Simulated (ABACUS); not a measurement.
# WN2 (P-6m2) in ABACUS: reference runs

Reference runs on WN2: the cell as given.

Everything below comes from runs of ABACUS 3.10.1. Logs are shortened: lines on timing, memory, paths and dates and some standing lists are left out, and cuts for length are marked.

**1. Starting point**

Symmetry: P-6m2, No. 187, hexagonal system. The conventional cell has a = 2.916 Å, b = 2.916 Å, c = 3.901 Å, α = 90.00°, β = 90.00°, γ = 120.00°. Around W (site symmetry -6m2) lie 6 N at 2.09 Å. N (site symmetry 3m) is surrounded by 1 N at 1.42 Å.

The cell comes from a database or a generator and needn't be the stable form of this composition.

**2. Single point, PBEsol**

Input file INPUT:

```
INPUT_PARAMETERS
suffix              WN2
calculation         scf
basis_type          pw
pseudo_dir          ./
symmetry            1
dft_functional      pbesol
ecutwfc             84
pseudo_rcut         7
nspin               1
nbands              16
ks_solver           dav
smearing_method     fd
smearing_sigma      0.00367493
scf_thr             1e-08
scf_nmax            100
mixing_type         broyden
mixing_beta         0.7
cal_force           1
cal_stress          1
out_chg             1
out_pot             2
out_elf             1
```

Input file STRU:

```
ATOMIC_SPECIES
W 183.8400 W.upf
N 14.0070 N.upf

LATTICE_CONSTANT
1.8897261246

LATTICE_VECTORS
2.9164117219 0.0000000000 0.0000000000
-1.4582058609 2.5256866390 0.0000000000
0.0000000000 0.0000000000 3.9011087300

ATOMIC_POSITIONS
Direct

W
0.0
1
0.6666666667 0.3333333333 0.5000000000 1 1 1

N
0.0
2
0.0000000000 0.0000000000 0.1817509600 1 1 1
0.0000000000 0.0000000000 0.8182490400 1 1 1
```

Input file KPT:

```
K_POINTS
0
Gamma
10 10 7 0 0 0
```

Potentials or basis: PseudoDojo NC SR 0.4.1 PBEsol standard, plane waves.

Started as:

```sh
$ OMP_NUM_THREADS=1 mpirun -np 4 abacus > log
```

running log:

```text
ABACUS v3.10.1

               Atomic-orbital Based Ab-initio Computation at UStc

 ------------------------------------------------------------------------------------

 READING GENERAL INFORMATION
                           global_out_dir = OUT.WN2/
                           global_in_card = INPUT
                               pseudo_dir = ./
                              orbital_dir =
                                    DSIZE = 4
                                    GSIZE = 1

 READING UNITCELL INFORMATION
                                    ntype = 2
                  lattice constant (Bohr) = 1.88973
              lattice constant (Angstrom) = 1

 READING ATOM TYPE 1
                               atom label = W
                      L=0, number of zeta = 1
                      L=1, number of zeta = 1
                      L=2, number of zeta = 1
             number of atom for this type = 1

 READING ATOM TYPE 2
                               atom label = N
                      L=0, number of zeta = 1
                      L=1, number of zeta = 1
                      L=2, number of zeta = 1
             number of atom for this type = 2

                        TOTAL ATOM NUMBER = 3
DIRECT COORDINATES
    atom                   x                   y                   z     mag                  vx                  vy                  vz
taud_W1            0.6666666667        0.3333333333        0.5000000000  0.0000        0.0000000000        0.0000000000        0.0000000000
taud_N1            0.0000000000        0.0000000000        0.1817509600  0.0000        0.0000000000        0.0000000000        0.0000000000
taud_N2            0.0000000000        0.0000000000        0.8182490400  0.0000        0.0000000000        0.0000000000        0.0000000000

                          Volume (Bohr^3) = 193.916
                             Volume (A^3) = 28.7353

 Lattice vectors: (Cartesian coordinate: in unit of a_0)
             +2.91641                  +0                  +0
             -1.45821            +2.52569                  +0
                   +0                  +0            +3.90111
 Reciprocal vectors: (Cartesian coordinate: in unit of 2 pi/a_0)
            +0.342887           +0.197966                  -0
                   -0           +0.395932                  -0
                   +0                  -0           +0.256337
 The esolver type has been set to : ksdft_pw

                PAO radial cut off (Bohr) = 7

 Read in pseudopotential file is W.upf
                     pseudopotential type = NC
          exchange-correlation functional = PBESOL
                 nonlocal core correction = 1
                        valence electrons = 14
                                     lmax = 3
                           number of zeta = 4
[... 207 lines left out ...]
 projector 2 L=0
 projector 3 L=1
 projector 4 L=1
      TOTAL NUMBER OF NONLOCAL PROJECTORS = 48

 Init Non-Local PseudoPotential table :
 Init Non-Local-Pseudopotential done.

                                     npwx = 625

 Make real space PAO into reciprocal space.
       max mesh points in Pseudopotential = 701
     dq(describe PAO in reciprocal space) = 0.01
                                    max q = 1104

 number of pseudo atomic orbitals for W is 4
WARNING: norm of atomic wavefunction # 3 of atomic type W is 0.999353, renormalized
WARNING: norm of atomic wavefunction # 4 of atomic type W is 0.996494, renormalized

 number of pseudo atomic orbitals for N is 2
WARNING: norm of atomic wavefunction # 2 of atomic type N is 0.999902, renormalized

 -------------------------------------------
 SELF-CONSISTENT
 -------------------------------------------
                                 init_chg = atomic

 PW ALGORITHM --------------- ION=   1  ELEC=   1--------------------------------

 Density error is 0.492140281778
                          Error Threshold = 0.01
----------------------------------------------------------
     Energy           Rydberg                 eV
----------------------------------------------------------
 E_KohnSham     -192.8953821342      -2624.4763149130
 E_Harris       -193.8584062852      -2637.5789306777
 E_Fermi        1.3100822499         17.8245834475
----------------------------------------------------------
[... 75 lines left out ...]
 Density error is 2.43712407479e-09
                          Error Threshold = 1.18167288817e-10
----------------------------------------------------------
     Energy           Rydberg                 eV
----------------------------------------------------------
 E_KohnSham     -193.1100762191      -2627.3973777946
 E_KS(sigma->0) -193.1100762187      -2627.3973777886
 E_Harris       -193.1098124231      -2627.3937886652
 E_band         -6.7248230967        -91.4959121570
 E_one_elec     -23.7114966248       -322.6114622047
 E_Hartree      26.6743793174        362.9235493299
 E_xc           -45.0525232543       -612.9710255363
 E_Ewald        -151.0204356565      -2054.7384393714
 E_entropy(-TS) -0.0000000009        -0.0000000121
 E_descf        0.0000000000         0.0000000000
 E_exx          0.0000000000         0.0000000000
 E_Fermi        1.3245034603         18.0207940805
----------------------------------------------------------

 charge density convergence is achieved
 final etot is -2627.3973778 eV
 EFERMI = 18.020794081 eV
The vacuum level is 14.603811245 eV

 STATE ENERGY(eV) AND OCCUPATIONS    NSPIN == 1
 1/56 kpoint (Cartesian) = 0.0000 0.0000 0.0000 (614 pws)
       1       -57.2408     0.00285714
       2       -21.4463     0.00285714
       3       -21.2258     0.00285714
       4       -21.2258     0.00285714
       5       -3.18990     0.00285714
       6        5.63233     0.00285714
[... 8 lines left out ...]
      15        20.9926    4.39653e-29
      16        21.7955    4.66649e-36
[... 76 lines left out ...]
       3       -21.4165     0.00857143
       4       -21.2845     0.00857143
       5       -1.76515     0.00857143
       6        4.51637     0.00857143
[... 8 lines left out ...]
      15        22.8626    7.54316e-45
      16        24.8311    6.01655e-62

[... levels at 50 further k points ...]

------------------------------------------------------------------------------------------
 TOTAL-FORCE (eV/Angstrom)
------------------------------------------------------------------------------------------
                        W1         0.0000000000         0.0000000000         0.0000000000
                        N1         0.0000000000         0.0000000000         0.1360428036
                        N2         0.0000000000         0.0000000000        -0.1360428036
------------------------------------------------------------------------------------------

----------------------------------------------------------------
 TOTAL-STRESS (KBAR)
----------------------------------------------------------------
       -59.9764385262         0.0000000012        -0.0000000000
         0.0000000012       -59.9764385290        -0.0000000000
        -0.0000000000        -0.0000000000       -45.6431075584
----------------------------------------------------------------
 TOTAL-PRESSURE: -55.198662 KBAR

 --------------------------------------------
 !FINAL_ETOT_IS -2627.3973777946343944 eV
 --------------------------------------------
```

Wall time 9.2 s (4 MPI ranks of Intel Xeon 6975P-C (Granite Rapids), shared host); peak memory 0.28 GiB.

What came out:

```yaml
Free_energy: -2627.3974 eV
Pressure: -5.5 GPa
Largest_force: 0.136 eV/Å
Band_gap_on_the_k_mesh: 1.57 eV, direct
```

Forces on the atoms (eV/Å):
```
W    0.000  0.000  0.000
N    0.000  0.000  0.136
N    0.000  0.000 -0.136
```

Levels at points of the mesh, in eV from the valence-band top:
| k point | band 10 | band 11 | band 12 | band 13 | band 14 | band 15 |
| --- | --- | --- | --- | --- | --- | --- |
| (0.00, 0.00, 0.00) | -1.84 | -1.84 | -0.91 | 1.61 | 1.61 | 3.74 |
| (0.50, 0.50, 0.00) | -3.66 | -2.88 | -2.01 | 3.42 | 3.66 | 5.61 |

Caveat: spin-orbit coupling is left out, which moves the levels of the heavy elements; an odd mesh through Γ misses points on the zone boundary, where band edges often lie.
